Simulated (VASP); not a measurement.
# LiH: kinetic-energy density

LiH, Fm-3m (no. 225), 2 atoms in the cell. PBE; PAW potentials Li_sv, H (PBE set).

## Input

INCAR:
```
PREC = Accurate ; ENCUT = 520
EDIFF = 1E-7 ; ISMEAR = 0
SIGMA = 0.02 ; LREAL = F
LASPH = T ; ALGO = Normal
NELM = 100 ; ISIF = 2
LWAVE = F ; LCHARG = T
LTAU = T
```

KPOINTS:
```
k-points
0
Gamma
  9 9 9
```

POSCAR:
```
LiH
1.0
    0.0000000000      2.0367500000      2.0367500000
    2.0367500000      0.0000000000      2.0367500000
    2.0367500000      2.0367500000      0.0000000000
Li H
1 1
Direct
    0.0000000000      0.0000000000      0.0000000000
    0.5000000000      0.5000000000      0.5000000000
```

Commands:
```
cat potpaw_PBE.64/Li_sv/POTCAR potpaw_PBE.64/H/POTCAR > POTCAR
mpirun -np 1 vasp_std > vasp.out
```

## Result

- Kinetic energy of the pseudo orbitals (eV): 72.86

VASP 6.6.1 took 2.5 s on 1 core (Intel Xeon 6975P-C (Granite Rapids)), a shared host.
